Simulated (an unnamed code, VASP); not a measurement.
# Cross-check of SnAs between VASP and the unnamed code

One calculation is typed for both programs; each brings its own data sets. How far apart do they land? The cell is taken from a series of runs on this material, whose earlier steps may have relaxed, scaled, displaced or heated it; both programs get it as it stands.

Main program and level: unnamed code; plane waves, with VASP 6.6.1 beside it; LDA.

## Step 1: Set-up

Symmetry: Fm-3m, No. 225, cubic system. The conventional cell has a = 5.857 Å, b = 5.857 Å, c = 5.857 Å, α = 90.00°, β = 90.00°, γ = 90.00°. Nearest to Sn lie 6 As at 2.93 Å. As has 6 Sn at 2.93 Å nearest. Farther neighbours are not listed.

Structure file:

```xyz
2
Lattice="0.0000 2.9284 2.9284 2.9284 0.0000 2.9284 2.9284 2.9284 0.0000" Properties=species:S:1:pos:R:3 pbc="T T T"
Sn    2.9284    2.9284    2.9284
As    0.0000    0.0000    0.0000
```

## Step 2: VASP: elastic constants, LDA

Elastic constants are differences of stresses under small strains, so they test the stress and the mesh.

Lines of VASP's logs that name or quote its potential files are left out.

INCAR

```
SYSTEM = SnAs
PREC = Accurate
ENCUT = 500
EDIFF = 1E-08
NELM = 120
ISMEAR = -1
SIGMA = 1
LREAL = .FALSE.
ALGO = Normal
GGA = CA
NBANDS = 15
LORBIT = 11
LWAVE = .FALSE.
LCHARG = .FALSE.
ISIF = 3
IBRION = 6
NFREE = 2
POTIM = 0.015
NSW = 1
LASPH = .TRUE.
GGA_COMPAT = .FALSE.
KPAR = 2
```

POSCAR

```
SnAs
1.0
    0.0000000000      2.9283787690      2.9283787690
    2.9283787690      0.0000000000      2.9283787690
    2.9283787690      2.9283787690      0.0000000000
Sn As
1 1
Direct
    0.5000000000      0.5000000000      0.5000000000
    0.0000000000      0.0000000000      0.0000000000
```

KPOINTS

```
Automatic mesh
0
Gamma
16 16 16
0 0 0
```

Potentials, in the order of the species: Sn_d and As (LDA family, release 64).

Started as:

```sh
$ mpirun -np 2 vasp_std
```

Numbers of over 12 decimals in the logs are rounded to 6 here.

Log:

```text
[banner, memory and clock lines left out]
running    2 mpi-ranks, on    1 nodes
 distrk:  each k-point on    1 cores,    2 groups
 distr:  one band on    1 cores,    1 groups

 POSCAR found type information on POSCAR SnAs
 POSCAR found :  2 types and       2 ions
 LDA part: xc-table for (Slater(with rela. corr.)+CA(PZ))
 , standard interpolation
 POSCAR, INCAR and KPOINTS ok, starting setup
 FFT: planning ... GRIDC
 FFT: planning ... GRID_SOFT
 FFT: planning ... GRID
 WAVECAR not read
 entering main loop
       N       E                     dE             d eps       ncg     rms          rms(c)
DAV:   1     0.106303330965E+03    0.10630E+03   -0.94436E+03  4434   0.154E+03
DAV:   2    -0.243443095323E+01   -0.10874E+03   -0.10575E+03  4623   0.357E+02
DAV:   3    -0.114035801994E+02   -0.89691E+01   -0.88487E+01  5561   0.858E+01
DAV:   4    -0.116119415705E+02   -0.20836E+00   -0.20812E+00  4952   0.144E+01
DAV:   5    -0.116176662894E+02   -0.57247E-02   -0.57242E-02  6003   0.242E+00    0.249E+00
DAV:   6    -0.115570232310E+02    0.60643E-01   -0.11291E-01  6700   0.323E+00    0.149E+00
DAV:   7    -0.115511814606E+02    0.58418E-02   -0.24041E-02  5721   0.110E+00    0.491E-01
DAV:   8    -0.115501649624E+02    0.10165E-02   -0.22648E-03  5491   0.510E-01    0.554E-02
DAV:   9    -0.115501409198E+02    0.24043E-04   -0.20637E-04  5849   0.148E-01    0.501E-02
DAV:  10    -0.115501414817E+02   -0.56190E-06   -0.16270E-05  5200   0.277E-02    0.223E-02
DAV:  11    -0.115501408136E+02    0.66810E-06   -0.47779E-06  6640   0.213E-02    0.307E-03
DAV:  12    -0.115501408420E+02   -0.28345E-07   -0.51006E-07  5477   0.667E-03    0.163E-03
DAV:  13    -0.115501408549E+02   -0.12948E-07   -0.17603E-07  3943   0.105E-03    0.961E-04
DAV:  14    -0.115501408642E+02   -0.92887E-08   -0.16493E-07  3585   0.157E-03    0.908E-05
DAV:  15    -0.115501408671E+02   -0.29254E-08   -0.21805E-08  2987   0.390E-04
   1 F= -.11550141E+02 E0= -.99105862E+01  d E =-.327911E+01
[... from here on, the cycles between the ionic steps are left out ...]
   2 F= -.11546984E+02 E0= -.98842037E+01  d E =-.332556E+01
   3 F= -.11545769E+02 E0= -.99293107E+01  d E =-.323292E+01
   9 F= -.11549895E+02 E0= -.99100235E+01  d E =-.327974E+01
  10 F= -.11549895E+02 E0= -.99100232E+01  d E =-.327974E+01
  11 F= -.11549895E+02 E0= -.99100235E+01  d E =-.327974E+01
  12 F= -.11549895E+02 E0= -.99100233E+01  d E =-.327974E+01
  13 F= -.11549895E+02 E0= -.99100233E+01  d E =-.327974E+01
  14 F= -.11549985E+02 E0= -.99105260E+01  d E =-.327892E+01
  15 F= -.11549985E+02 E0= -.99105257E+01  d E =-.327892E+01
  16 F= -.11549989E+02 E0= -.99105310E+01  d E =-.327892E+01
 Finite differences progress:
  Degree of freedom:   8/  8
  Displacement:        1/  2
  Total:              15/ 16
 bond charge predicted
       N       E                     dE             d eps       ncg     rms          rms(c)
DAV:   1    -0.115490891578E+02    0.90031E-03   -0.29633E-01 10561   0.211E+00    0.947E-02
DAV:   2    -0.115500120501E+02   -0.92289E-03   -0.99935E-03 11863   0.531E-01    0.325E-02
DAV:   3    -0.115499933600E+02    0.18690E-04   -0.82979E-05 13214   0.627E-02    0.159E-02
DAV:   4    -0.115499895671E+02    0.37929E-05   -0.14441E-05 12310   0.212E-02    0.384E-03
DAV:   5    -0.115499894633E+02    0.10386E-06   -0.22320E-06 12059   0.860E-03    0.105E-03
DAV:   6    -0.115499894717E+02   -0.84028E-08   -0.12645E-07 14171   0.219E-03    0.533E-04
DAV:   7    -0.115499894712E+02    0.42428E-09   -0.17051E-08  8172   0.605E-04
  17 F= -.11549989E+02 E0= -.99105298E+01  d E =-.327892E+01
 Finite differences progress:
  Degree of freedom:   8/  8
  Displacement:        2/  2
  Total:              16/ 16
```

From OUTCAR (step 2):

```text
ion  position               nearest neighbor table
   1  0.500  0.500  0.500-   2 2.93   2 2.93   2 2.93   2 2.93   2 2.93   2 2.93
   2  0.000  0.000  0.000-   1 2.93   1 2.93   1 2.93   1 2.93   1 2.93   1 2.93

  LATTYP: Found a face centered cubic cell.
 ALAT       =     5.8567575380

 Subroutine GETGRP returns: Found 48 space group operations
 (whereof 48 operations were pure point group operations)

The static configuration has the point symmetry O_h .

 Found    145 irreducible k-points:

   k-points           NKPTS =    145   k-points in BZ     NKDIM =    145   number of bands    NBANDS=     15

   dimension x,y,z NGX =    30 NGY =   30 NGZ =   30
   dimension x,y,z NGXF=    60 NGYF=   60 NGZF=   60

   ENCUT  =  500.0 eV  36.75 Ry    6.06 a.u.   7.55  7.55  7.55*2*pi/ulx,y,z

   NELECT =      19.0000    total number of electrons

 k-points in reciprocal lattice and weights: Automatic mesh
   0.00000000  0.00000000  0.00000000       0.000
   0.06250000  0.00000000  0.00000000       0.002
   0.12500000  0.00000000  0.00000000       0.002
   0.18750000  0.00000000  0.00000000       0.002
   0.25000000  0.00000000  0.00000000       0.002
   0.31250000  0.00000000  0.00000000       0.002
   0.37500000  0.00000000  0.00000000       0.002
   0.43750000  0.00000000  0.00000000       0.002
   0.50000000  0.00000000  0.00000000       0.001
[...]
-0.31250000  0.50000000  0.18750000       0.003
  -0.25000000  0.50000000  0.25000000       0.001

 average (electrostatic) potential at core
       1-100.5141       2 -51.9259

 E-fermi :   6.1618

 k-point     1 :       0.0000    0.0000    0.0000
  band No.  band energies     occupation
    ...
      6      -6.6148      1.99999
      7       2.8581      1.92911
      8       5.0525      1.50398
      9       5.0534      1.50367
     10       5.0534      1.50367
     11      11.2202      0.01263
     12      11.2202      0.01263
     13      11.2243      0.01258
     14      12.1844      0.00483
     15      12.1876      0.00482

 k-point     2 :       0.0625    0.0000    0.0000
  band No.  band energies     occupation
    ...
      6      -6.5721      1.99999
      7       2.5501      1.94741
      8       5.0582      1.50188
      9       5.0587      1.50167
     10       5.2847      1.41243
     11      10.9302      0.01684
     12      10.9428      0.01664
     13      10.9536      0.01646
     14      12.1622      0.00494
     15      12.2984      0.00432

 k-point     3 :       0.1250    0.0000    0.0000
  band No.  band energies     occupation
    ...
      6      -6.4450      1.99999
      7       1.8652      1.97314
      8       5.0765      1.49500
      9       5.0771      1.49477
     10       5.7373      1.20913
     11      10.3345      0.03035
     12      10.3364      0.03030
     13      10.3694      0.02933
     14      12.1345      0.00508
     15      12.5884      0.00323

  Total        0.0283001      0.0240003      0.0240003     -0.0000000     -0.0000000      0.0000000
  in kB        0.9027915      0.7656224      0.7656224     -0.0000000     -0.0000000      0.0000000
  external PRESSURE =       0.8113454 kB  Pullay stress =       0.0000000 kB

  energy-cutoff  :      500.00
  volume of cell :       50.22
      direct lattice vectors                 reciprocal lattice vectors
     0.000000000  2.928378769  2.928378769    -0.170742940  0.170742940  0.170742940
     2.928378769  0.000000000  2.928378769     0.170742940 -0.170742940  0.170742940
     2.928378769  2.928378769  0.000000000     0.170742940  0.170742940 -0.170742940

 POSITION                                       TOTAL-FORCE (eV/Angst)
 -----------------------------------------------------------------------------------
      2.92838      2.92838      2.92838        -0.020145      0.000000      0.000000
     -0.01500      0.00000      0.00000         0.020145      0.000000      0.000000
 -----------------------------------------------------------------------------------
    total drift:                                0.000098     -0.000000     -0.000000

  FREE ENERGIE OF THE ION-ELECTRON SYSTEM (eV)
  ---------------------------------------------------
  free  energy   TOTEN  =       -11.5499894712 eV

  energy  without entropy=       -8.2710701471  energy(sigma->0) =       -9.91052981

  SYMMETRIZED ELASTIC MODULI (kBar)
 Direction    XX          YY          ZZ          XY          YZ          ZX
 --------------------------------------------------------------------------------
 XX        1068.0733    160.9632    160.9632      0.0000      0.0000      0.0000
 YY         160.9632   1068.0733    160.9632     -0.0000      0.0000      0.0000
 ZZ         160.9632    160.9632   1068.0733      0.0000     -0.0000      0.0000
 XY           0.0000     -0.0000      0.0000     71.8064      0.0000      0.0000
 YZ           0.0000      0.0000     -0.0000      0.0000     71.8064      0.0000
 ZX           0.0000      0.0000      0.0000      0.0000      0.0000     71.8064
 --------------------------------------------------------------------------------

 Eigenvectors and eigenvalues of the dynamical matrix
 ----------------------------------------------------

   1 f  =    2.682962 THz    16.857549 2PiTHz   89.493990 cm-1    11.095836 meV
             X         Y         Z           dx          dy          dz
      2.928379  2.928379  2.928379     0.625488   -0.000000   -0.000000
      0.000000  0.000000  0.000000    -0.780234   -0.000000   -0.000000

   2 f  =    2.682962 THz    16.857549 2PiTHz   89.493990 cm-1    11.095836 meV
             X         Y         Z           dx          dy          dz
      2.928379  2.928379  2.928379     0.000000    0.625488   -0.000000
      0.000000  0.000000  0.000000     0.000000   -0.780234   -0.000000

   3 f  =    2.682962 THz    16.857549 2PiTHz   89.493990 cm-1    11.095836 meV
             X         Y         Z           dx          dy          dz
      2.928379  2.928379  2.928379     0.000000    0.000000   -0.625488
      0.000000  0.000000  0.000000     0.000000    0.000000    0.780234

   4 f/i=    0.011847 THz     0.074435 2PiTHz    0.395164 cm-1     0.048994 meV
             X         Y         Z           dx          dy          dz
      2.928379  2.928379  2.928379     0.780142   -0.007848    0.009004
      0.000000  0.000000  0.000000     0.625415   -0.006292    0.007218

   5 f/i=    0.011847 THz     0.074435 2PiTHz    0.395164 cm-1     0.048994 meV
             X         Y         Z           dx          dy          dz
      2.928379  2.928379  2.928379    -0.001923    0.497977    0.600649
      0.000000  0.000000  0.000000    -0.001541    0.399212    0.481521

   6 f/i=    0.011847 THz     0.074435 2PiTHz    0.395164 cm-1     0.048994 meV
             X         Y         Z           dx          dy          dz
      2.928379  2.928379  2.928379    -0.011789   -0.600601    0.497899
      0.000000  0.000000  0.000000    -0.009451   -0.481482    0.399150

 ELASTIC MODULI CONTR FROM IONIC RELAXATION (kBar)
 Direction    XX          YY          ZZ          XY          YZ          ZX
 --------------------------------------------------------------------------------
 XX           0.0000      0.0000      0.0000      0.0000      0.0000      0.0000
 YY           0.0000      0.0000      0.0000      0.0000      0.0000      0.0000
 ZZ           0.0000      0.0000      0.0000      0.0000      0.0000      0.0000
 XY           0.0000      0.0000      0.0000      0.0000      0.0000      0.0000
 YZ           0.0000      0.0000      0.0000      0.0000      0.0000      0.0000
 ZX           0.0000      0.0000      0.0000      0.0000      0.0000      0.0000
 --------------------------------------------------------------------------------

 TOTAL ELASTIC MODULI (kBar)
 Direction    XX          YY          ZZ          XY          YZ          ZX
 --------------------------------------------------------------------------------
 XX        1068.0733    160.9632    160.9632      0.0000      0.0000      0.0000
 YY         160.9632   1068.0733    160.9632     -0.0000      0.0000      0.0000
 ZZ         160.9632    160.9632   1068.0733      0.0000     -0.0000      0.0000
 XY           0.0000     -0.0000      0.0000     71.8064      0.0000      0.0000
 YZ           0.0000      0.0000     -0.0000      0.0000     71.8064      0.0000
 ZX           0.0000      0.0000      0.0000      0.0000      0.0000     71.8064
 --------------------------------------------------------------------------------

 total charge
# of ion       s       p       d       tot
------------------------------------------
    1        1.265   0.922   9.996  12.182
    2        1.294   1.379   0.034   2.706
--------------------------------------------------
tot          2.558   2.301  10.030  14.888

[... 3 further parts left out ...]
```

Levels, forces or a CONTCAR printed for this step are those of its last displaced cell, not of the structure at rest.

(Continued in part 2 of 2.)

[Lines on the potential files, build, host, timing and source positions are cut from VASP's logs without a mark.]

[Logs are printed without paths, hosts, clocks, repeated set-up lines and the standing remarks that a program may print on its own settings, such as how far it seeks lower states.]

[Hosts, paths, dates, database ids (printed as entryN), source tags and the programs' standing remarks are cut or masked in the printed files.]

[VASP runs that did not converge can be left out without a line of their own.]
